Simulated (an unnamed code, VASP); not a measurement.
AgBr: VASP beside the unnamed code

INCAR

```
  PREC = Accurate
  ENCUT = 520
  EDIFF = 1E-7
  ISMEAR = 0
  SIGMA = 0.1
  LREAL = F
  LASPH = T
  NELM = 60
  ALGO = Fast
  ISIF = 2
  LWAVE = F
  LCHARG = F
  GGA = PS
  NBANDS = 16
```

The input KPOINTS:

```
regular mesh
0
Gamma
  6 6 6
```

Contents of POSCAR:

```
AgBr
1.0
    0.0000000000      3.1198963400      3.1198963400
    3.1198963400      0.0000000000      3.1198963400
    3.1198963400      3.1198963400      0.0000000000
Ag Br
1 1
Direct
    0.0000000000      0.0000000000      0.0000000000
    0.7500000000      0.7500000000      0.7500000000
```

Input for the unnamed code:

```yaml
crystal:
  lattice:
    - [0.0, 3.11989634, 3.11989634]
    - [3.11989634, 0.0, 3.11989634]
    - [3.11989634, 3.11989634, 0.0]
  atoms:
    - { symbol: Ag, position: [0.0, 0.0, 0.0] }
    - { symbol: Br, position: [0.75, 0.75, 0.75] }
basis:
  ecutwfc: 420
kpoints:
  mp_grid: { grid: [6, 6, 6] }
hamiltonian:
  xc: pbesol
scf:
  occupations: { method: gaussian, width: 0.1 }
output:
  forces: true
  stress: true
  eigenvalues: true
```

Measurements of this composition are mostly on another form, of space group No. 225.

Alike in both runs: task single point; functional PBEsol; k mesh 6 × 6 × 6; occupations gaussian, width 0.1 eV; no spin polarisation.

|  | VASP | unnamed code |
| --- | --- | --- |
| version | VASP 6.6.1 | unnamed code |
| potentials or method | VASP PAW PBE potentials, release 64 (Ag, Br) | scalar-relativistic, plane waves, PAW |
| plane-wave cutoff (eV) | 520 | 420 |
| valence electrons in the cell | 18 | 26 |

|  | VASP | unnamed code | unnamed code less VASP |
| --- | --- | --- | --- |
| gap on the k mesh at the Fermi level (eV) | 0.95 | 0.95 | 0.000 |
| least direct gap on the mesh (eV) | 0.95 | 0.95 | 0.000 |
| pressure (GPa) | -1.6 | -1.6 | +0.03 |

The two sets of potentials don't hold the same shells in valence.

Caveats: the PAW data sets were made with another functional, which shifts forces and pressure a little (VASP). PBEsol gaps usually lie below the measured ones, often by a third to a half.

How long it took:

- unnamed code: 1.2 s of wall time on 4 threads of an Arm Neoverse N1, started by `dft run input.yaml --threads 4 --pin off --max-ram 5120MiB --backend cpu --events-out ev --progress --plain --runs-dir out`.

Each time is that of a single run on a shared host, so it is rough. A run may also have computed things that aren't shown. The unnamed code was a development build.
